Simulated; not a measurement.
Runs of the program on CsFe2As2. The structure is tetragonal, space group I4/mmm (No. 139). The conventional cell has a = 3.672 Å, b = 3.672 Å, c = 16.013 Å, α = 90.00°, β = 90.00°, γ = 90.00°. Around Cs (site symmetry 4/mmm) lie 8 As at 3.60 Å and 4 Cs at 3.67 Å. As (site symmetry 4mm) has 4 Fe at 2.38 Å as nearest neighbours. Fe (site symmetry -4m2) has 4 As at 2.38 Å and 4 Fe at 2.60 Å as nearest neighbours. The cell is a database's computed one.

| cell | target pressure (GPa) | gap on the mesh (eV) | pressure (GPa) | moment (μB) |
| --- | --- | --- | --- | --- |
| relaxed to 2 GPa | 2 | none | 2.0 | 1.59 |
| relaxed to 10 GPa | 10 | none | 10.0 | (a) |
| relaxed | 0 | none | 0.0 | 1.54 |
| relaxed to 5 GPa | 5 | none | 5.0 | 1.64 |

Alike in all rows: task relaxation of cell and atoms; level PBEsol; potentials or basis built-in PAW; spin collinear, ferromagnetic start; k mesh 10 × 10 × 10; cutoff (eV) 420; smearing fermi-dirac 0.05 eV.

Estimate the missing entries.

(a) 1.66.

Caveats: the plane-wave basis is chosen anew once the cell has moved, so the energies of steps on either side of that aren't comparable; only a ferromagnetic start was run, and an antiferromagnetic order may lie lower in energy; the PAW data sets come from PBE, with cores solved anew for the run's functional, which leaves a small shift of forces and pressure.

A k mesh can miss the band edges, and the runs leave out spin-orbit coupling on As, Cs.

A gap of «none» marks a metal or a gap under the smearing width.

Run times: 4 timed runs behind this (PBEsol cell relaxation; inputs of 5 atoms) took 7.3 to 10 min of wall time each, on 2 threads of Arm Neoverse N1. Launch command: `dft run input.yaml --threads 2 --pin off --max-ram 5632MiB --backend cpu --events-out ev --progress --plain --runs-dir out`. The hosts were shared, and the program was a development build.
